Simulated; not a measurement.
# NbN: the cost of one run

Method: DFT r2SCAN+U, PAW, plane waves, scalar-relativistic; U − J = 1 eV on Nb d.

## Step 1: The starting structure

Symmetry: P-6m2, No. 187, hexagonal system. The conventional cell has a = 2.940 Å, b = 2.940 Å, c = 2.790 Å, α = 90.00°, β = 90.00°, γ = 120.00°. Nb (site symmetry -6m2) is surrounded by 6 N at 2.20 Å. N (site symmetry -6m2) is surrounded by 6 Nb at 2.20 Å.

Structure file:

```
Nb N
1.0
     2.94000    0.00000    0.00000
    -1.47000    2.54611    0.00000
     0.00000    0.00000    2.79000
Nb N
1 1
Direct
  0.00000 0.00000 0.50000
  0.66667 0.33333 0.00000
```

Labels such as N2 number the atoms in the order of the input file.

In a fixed run the two spins have Fermi levels of their own, and the moment is shared at the start among the d and f atoms with one sign. No search for lower states follows.

Site moments are integrals over atomic spheres and don't add up to the total.

## Step 2: Usual moment, free total moment

input.yaml reads:

```yaml
crystal:
  lattice:
    - [2.93999797, 0.0, 0.0]
    - [-1.46999899, 2.54611293, 0.0]
    - [0.0, 0.0, 2.79]
  atoms:
    - { symbol: Nb, position: [0.0, 0.0, 0.5], spin: 1.0 }
    - { symbol: "N", position: [0.66666667, 0.33333333, 0.0] }
magnetization:
  spin_polarized: true
hamiltonian:
  xc: r2scan
  pseudopotentials: { kind: paw }
  hubbard: { sites: [{ species: Nb, l: d, u_eff: 1.0 }] }
basis:
  ecutwfc: 500
kpoints:
  mp_grid: { grid: [9, 9, 8] }
scf:
  occupations: { method: fermi_dirac, width: 0.03 }
  lower_state_search: "off"
output:
  forces: true
  stress: true
```

**Question.** How long does this run take on 2 threads of an Arm CPU, shared host, and how much memory does it need?

About 9.2 s, with a peak of 0.39 GiB.
